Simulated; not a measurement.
# BaTe: energy above lowest point against volume scale

All results are calculated. Free energy against uniform scaling of the volume at fixed shape and fractions; periodic cell, basis, potentials, k mesh and filling as listed.

The cell before it is scaled or strained (space group Fm-3m, No. 225):
```
CELL_PARAMETERS angstrom
0.00000 3.41000 3.41000
3.41000 0.00000 3.41000
3.41000 3.41000 0.00000
ATOMIC_POSITIONS crystal
Ba 0.00000 0.00000 0.00000
Te 0.50000 0.50000 0.50000
```

Settings of every row: functional PBE; dispersion D3(BJ)+ATM; potentials PAW; wave cutoff 500 eV; density cutoff 2000 eV; k mesh 6x6x6; k shift 0x0x0; occupations fixed; smearing width 0 eV; spin none; SCF threshold exponent -7.

Limits: no spin-orbit coupling, which can matter with elements this heavy.

```csv
row,volume scale,V (Å³/atom),energy above lowest point (meV/atom)
1,0.9,35.687,142
2,0.925,36.678,98.3
3,0.95,37.669,64.1
4,0.975,38.661,?
5,1,39.652,19.8
6,1.025,40.643,7.7
7,1.05,41.634,1.3
8,1.075,42.626,0
9,1.1,43.617,3.1
```

Question: what energy above lowest point should row 4 give?

Worked fit of energy above lowest point. Take u = (V_r/V)^(2/3) − 1 with V_r = 40.148 Å³ an atom, which is twice the finite (Eulerian) strain; such expansions in the strain, on which the Birch-Murnaghan equation of state is built, carry the rest volume and the bulk modulus. The shown rows have u = 0.08169, 0.06212, 0.04341, 0.00832, -0.00814, -0.02394, -0.03914, -0.05375. Least squares give energy above lowest point = 12.96 + 730 × u + 10257 × u² + 1732 × u³ meV/atom; a parabola predicts inner rows, each left out in turn, worse (root mean square 0.14 against 0.046 meV/atom). The rows lie off it by 0.0, 0.0, 0.0, 0.1, 0.0, 0.0, 0.0, 0.0. Its lowest point lies at u = -0.0359, or V = 42.41 Å³ an atom, and the curvature there gives the bulk modulus at fixed shape and fractions, B = (4/9)(1 + u)² E″(u)/V = 31.4 GPa. The withheld row has u = 0.02548, so the fit gives 12.96 + 730 × (0.02548) + 10257 × (0.02548)² + 1732 × (0.02548)³ = 38.2 meV/atom.

The calculation gave 38.3 meV/atom. The fit lies 0.1 meV/atom (0.07 % of the column's range) below it, one unit of the last digit.

Time and hardware: 9 timed runs behind this (inputs of 2 atoms) took 1.5 to 2.2 s of wall time each (median 1.6 s), on one thread of Arm Neoverse V1. The hosts were shared with other jobs. The program was a development build.
